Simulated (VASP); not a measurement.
Here is a VASP 6.6.1 calculation.

File INCAR:

```
SYSTEM = SrHfO3
PREC = Accurate ; ENCUT = 520
EDIFF = 1E-7 ; ISMEAR = -1
SIGMA = 0.05 ; LREAL = .False.
LASPH = .True. ; NELM = 60
ALGO = Normal ; ISIF = 2
LWAVE = .False. ; LCHARG = .True.
GGA = PE ; LELF = .True.
LVHAR = .True. ; NBANDS = 49
```

KPOINTS

```
Automatic mesh
0
Gamma
  7 7 7
  0 0 0
```

POSCAR

```
SrHfO3
1.0
   -2.8639887300      2.8639887300      4.1329360200
    2.8639887300     -2.8639887300      4.1329360200
    2.8639887300      2.8639887300     -4.1329360200
Hf Sr O
2 2 6
Direct
   -0.0085460000      0.0013950000     -0.0116900000
    0.4970450000      0.4941750000     -0.0070430000
    0.7378710000      0.2435480000      0.4981790000
    0.2474930000      0.7571720000      0.5053340000
    0.2423800000      0.2444820000      0.0018450000
    0.7513450000      0.7448720000     -0.0088490000
    0.2954020000      0.8014480000      0.0947790000
    0.7966330000      0.7019590000      0.5017100000
    0.2004380000      0.3022880000      0.5000730000
    0.6939020000      0.2013130000      0.8948080000
```

Potentials or basis: VASP PAW PBE potentials, release 64 (Hf_pv, Sr_sv, O).

The run is started by

```bash
$ cat potpaw_PBE.64/Hf_pv/POTCAR potpaw_PBE.64/Sr_sv/POTCAR potpaw_PBE.64/O/POTCAR > POTCAR
$ mpirun -np 1 vasp_std > vasp.out
```

Task: What does it give for the pressure?

Result: 5.2 GPa.

Task: What does it give for the band gap on the k mesh?

Result: 4.06 eV, indirect (least direct gap 4.08 eV).

Forces in eV/Å, atoms in the order of the input:
```
Hf   0.138  1.140 -1.020
Hf   1.023 -0.578  0.153
Sr   0.012 -0.108  0.368
Sr  -0.267 -0.088 -0.055
O   -0.089 -0.081  1.713
O    0.231  0.014 -0.823
O   -0.216  0.423 -0.023
O   -0.700 -0.516  0.092
O    0.051 -0.181 -0.221
O   -0.183 -0.026 -0.183
```

Caveat: spin-orbit coupling is left out, which moves the levels of the heavy elements; an odd mesh through Γ misses points on the zone boundary, where band edges often lie.

The PBE single point behind this (10 atoms in its input) took 23 min on one MPI rank of Intel Xeon Platinum 8488C (Sapphire Rapids). The host was shared, so the time is rough.
